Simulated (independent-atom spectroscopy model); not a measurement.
## Sr₄Tl₂CO₉: ion backscattering

Material: Sr₄Tl₂CO₉, density 6.107 g/cm³ (from a DFT-relaxed cell). Simulated ion backscattering from a thin film (Rutherford cross sections with L'Ecuyer screening, mean atomic weights, no energy loss or resonances); ideal resolution, and atoms about as light as the ion give no peak.

Conditions: 2.3 MeV ⁴He ions, scattering angle 160°.

| energy (keV) | assignment | relative intensity | kinematic factor | cross section (b/sr) |
| --- | --- | --- | --- | --- |
| 599 | C | 0.22 | 0.2604 | 0.0300 |
| 853 | O | 3.9 | 0.3708 | 0.0590 |
| 1926 | Sr | 44.3 | 0.8375 | 1.49 |
| 2132 | Tl | 100.0 | 0.9268 | 6.73 |
